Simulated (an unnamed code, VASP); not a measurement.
Given: the input of a run of the unnamed code on Ni.

File input.yaml:

```yaml
crystal:
  lattice:
    - [2.4315927189, 0.0, 0.0]
    - [-1.2157963594, 2.1058210663, 0.0]
    - [0.0, 0.0, 4.0454724674]
  atoms:
    - { symbol: Ni, position: [0.6666666667, 0.3333333333, 0.75], spin: 1.0 }
    - { symbol: Ni, position: [0.3333333333, 0.6666666667, 0.25], spin: 1.0 }
hamiltonian:
  xc: pbe
  pseudopotentials: { kind: paw }
magnetization:
  spin_polarized: true
kpoints:
  mp_grid: { grid: [12, 12, 7] }
scf:
  occupations: { method: fermi_dirac, width: 0.05 }
output:
  forces: true
  stress: true
  eigenvalues: true
```

Potentials or basis: unnamed-code PAW.

Launch:

```sh
$ dft run input.yaml --threads 2 --pin off --max-ram 5120MiB --backend cpu --events-out ev --progress --plain --runs-dir out
```

**Question.** Translate it to VASP 6.6.1. Potentials there: VASP PAW PBE potentials, release 64 (Ni).

**Answer.** As run (the cutoff follows the program's own potentials):

File INCAR:

```
PREC     = Accurate       # precision mode
ENCUT    = 520            # plane-wave cutoff, eV
EDIFF    = 1E-7           # SCF threshold, eV
ISMEAR   = -1             # smearing method
SIGMA    = 0.05           # smearing width, eV
LREAL    = F              # projectors in reciprocal space
LASPH    = T              # aspherical terms in the spheres
NELM     = 100            # most SCF steps
ALGO     = Normal         # electronic algorithm
ISIF     = 2              # what is computed and relaxed
LWAVE    = F              # write WAVECAR
LCHARG   = F              # write CHGCAR
ISPIN    = 2              # spin polarisation
MAGMOM   = 1 1            # initial moments
LORBIT   = 11             # projections on sites
LMAXMIX  = 4              # l up to which the mixer works
GGA      = PE             # functional
NBANDS   = 21             # bands
```

KPOINTS

```
Automatic mesh
0
Gamma
  12 12 7
```

POSCAR

```
Ni
1.0
    2.4315927189      0.0000000000      0.0000000000
   -1.2157963594      2.1058210663      0.0000000000
    0.0000000000      0.0000000000      4.0454724674
Ni
2
Direct
    0.6666666667      0.3333333333      0.7500000000
    0.3333333333      0.6666666667      0.2500000000
```

Potentials or basis: VASP PAW PBE potentials, release 64 (Ni).

Run with:

```sh
$ cat potpaw_PBE.64/Ni/POTCAR > POTCAR
$ mpirun -np 1 vasp_std > vasp.out
```

Both were run:

|  | VASP | unnamed code | unnamed code less VASP |
| --- | --- | --- | --- |
| gap on the k mesh at the Fermi level (eV) | none | none | - |
| pressure (GPa) | 11.9 | 12.2 | +0.30 |
| largest component of the traceless stress (GPa) | 2.71 | 2.81 | +0.099 |
| net moment per atom (μB) | 0.62 | 0.64 | +0.017 |
| size of the moment on the site where the two differ most (μB) | 0.63 | 0.68 | +0.047 |

Site moments also hang on the region over which each program counts them. A gap of «none» marks a metal or a gap that the smearing closes. The two sets of potentials don't hold the same shells in valence.

Cost of the runs:

|  | unnamed code | VASP |
| --- | --- | --- |
| wall time | 2.9 s | not given |
| run on | 2 threads | 1 core |
| processor | Arm Neoverse V2 | Intel Xeon Platinum 8559C (Emerald Rapids) |
| launch command | `dft run input.yaml --threads 2 --pin off --max-ram 5120MiB --backend cpu --events-out ev --progress --plain --runs-dir out` | `mpirun -np 1 vasp_std > vasp.out` |

Each run was timed once on a shared host, so it is rough. A run may also have computed things that aren't shown. The unnamed code was a development build.
